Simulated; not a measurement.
A sound run on MnV (Pm-3m), free moments from the typed start (DFT, LDA, PAW with the program's default frozen-core files, scalar-relativistic):

```yaml
crystal:
  lattice:
    - [2.9, 0.0, 0.0]
    - [0.0, 2.9, 0.0]
    - [0.0, 0.0, 2.9]
  atoms:
    - { symbol: Mn, position: [0.0, 0.0, 0.0], spin: 4.0 }
    - { symbol: V, position: [0.5, 0.5, 0.5], spin: 2.0 }
magnetization:
  spin_polarized: true
kpoints:
  mp_grid: { grid: [11, 11, 11] }
scf:
  occupations: { method: fermi_dirac, width: 0.05 }
hamiltonian:
  xc: lda
  pseudopotentials: { kind: paw }
output:
  forces: true
  stress: true
  eigenvalues: true
  populations: true
  write_density: true
  write_potential: true
  elf: true
  volumetric_format: npy
```

It converged in 14 iterations. The moments died out: the run ends unmagnetised. Pressure -21.88 GPa.

The input is then changed, output keys apart:

```diff
+basis:
+  ecutwfc: "500 eV"
```

Question: What does the program do with it?

Answer: The run converged. Free energy -6702.2467 eV against -6702.2456 eV, cell moment 0.00 μB, pressure -21.88 GPa. The change did no harm here: the energy is that of the sound run to 1 meV per atom.
```
Engine: dft
Pseudopotentials: kind: paw
Pseudopotential: Mn, paw, valence charge 15, recommended cutoff 420 eV (normal), Mn.paw
Pseudopotential: V, paw, valence charge 13, recommended cutoff 420 eV (normal), V.paw
Functional definition: SPW92
  exchange = slater_x
  correlation = pw_c
Crystal: 2 atoms, lattice volume = 24.389 Å³
Basis set: ecut = 500 eV, 619 PW (Γ)
Bands: 21, of which v1, the nominal top of the filled ones, is band 14 counted from 1 (13 counted from 0)
Symmetry: 48 space group operations
Space group: Pm-3m (ITA 221), of the structure as read, at distance tolerance 2.9e-5 Å
Magnetic group: BNS 221.92 (UNI 1594), of the structure as read, at distance tolerance 2.9e-5 Å
k-points: 56 of 1331
Non-local potential: Mn, projectors of the file, l = 0: 3, l = 1: 2, l = 2: 3, l = 3: 1
Non-local potential: V, projectors of the file, l = 0: 3, l = 1: 2, l = 2: 3, l = 3: 1
PAW form: soft (Blöchl's): semilocal exchange-correlation on the pseudo side does not see the compensation charge
PAW frozen core: Mn, regenerated for the run's functional, and the local potential with it (the file was generated under x = pbe(κ = 0.804, μ = 0.2195149727645171), c = pbe(β = 0.06672455060314922))
PAW frozen core: V, regenerated for the run's functional, and the local potential with it (the file was generated under x = pbe(κ = 0.804, μ = 0.2195149727645171), c = pbe(β = 0.06672455060314922))
PAW one-centre angular grid: Mn, 590 points (default); XC on 64 Gauss nodes
PAW one-centre angular grid: V, 590 points (default); XC on 64 Gauss nodes
[...]
  E_closure    = -0.000000  (closes the sum)
  Σ components = -6702.246747   (vs F -6702.246747, Δ=0.00e0)
--- Forces (eV/Å), atoms counted from 1 ---
  atom   1  Mn    -0.00000000     0.00000000    -0.00000000
  atom   2  V      0.00000000     0.00000000     0.00000000
  max |Σ_I F_I| component: 4.47e-29 eV/Å
--- Stress (GPa, compression-positive) ---
      -21.881365       0.000000       0.000000
        0.000000     -21.881365       0.000000
        0.000000       0.000000     -21.881365
  P = ⅓ Tr σ = -21.8814 GPa (-218.814 kbar)
--- Band table (eV; the first three rows and the last of 112) ---
  k-point 0 ↑: bands = ["-60.4387", "-45.7277", "-29.5301", "-29.5301", "-29.5301", "-19.7636", "-19.7636", "-19.7636", "10.3900", "13.9759", "13.9759", "17.1426", "17.1426", "17.1426", "19.1103", "19.1103", "20.5824", "20.5824", "20.5824", "28.0958", "28.0958"]
  k-point 1 ↑: bands = ["-60.4380", "-45.7261", "-29.5365", "-29.5292", "-29.5292", "-19.7838", "-19.7630", "-19.7630", "10.5646", "14.0643", "14.0714", "17.1341", "17.1341", "17.1962", "18.9940", "19.1550", "20.3533", "20.3533", "20.5165", "27.2746", "28.4969"]
  k-point 2 ↑: bands = ["-60.4363", "-45.7216", "-29.5534", "-29.5266", "-29.5266", "-19.8376", "-19.7614", "-19.7614", "11.0715", "14.3217", "14.3248", "17.1203", "17.1203", "17.3513", "18.6574", "19.2764", "19.7997", "19.7997", "20.3282", "25.5394", "29.5636"]
  k-point 55 ↓: bands = ["-60.4155", "-45.6579", "-29.5969", "-29.5963", "-29.5963", "-19.9569", "-19.9569", "-19.9557", "15.5695", "15.7403", "15.7403", "15.9842", "15.9842", "16.0361", "18.7452", "18.7452", "20.2706", "20.2706", "26.2016", "27.2159", "27.2159"]
--- Löwdin populations: 2 sites ---
  site symbol       q [e]    m [muB]
     0     Mn     14.9314     0.0000
     1      V     12.7482    -0.0000
  spilling = 0.011442 (of n_electrons = 28.000000)
```

Run times: of two timed runs behind this (inputs of 2 atoms), the shorter needed 13 s of wall time and the longer 17 s, on one thread of Intel Xeon Platinum 8259CL (Skylake/Cascade Lake). Launch command: `dft run input.yaml --threads 1 --pin off --max-ram 3072MiB --backend cpu --events-out ev --progress --plain --runs-dir out`. The hosts were shared, so the times are rough. The program was a development build.
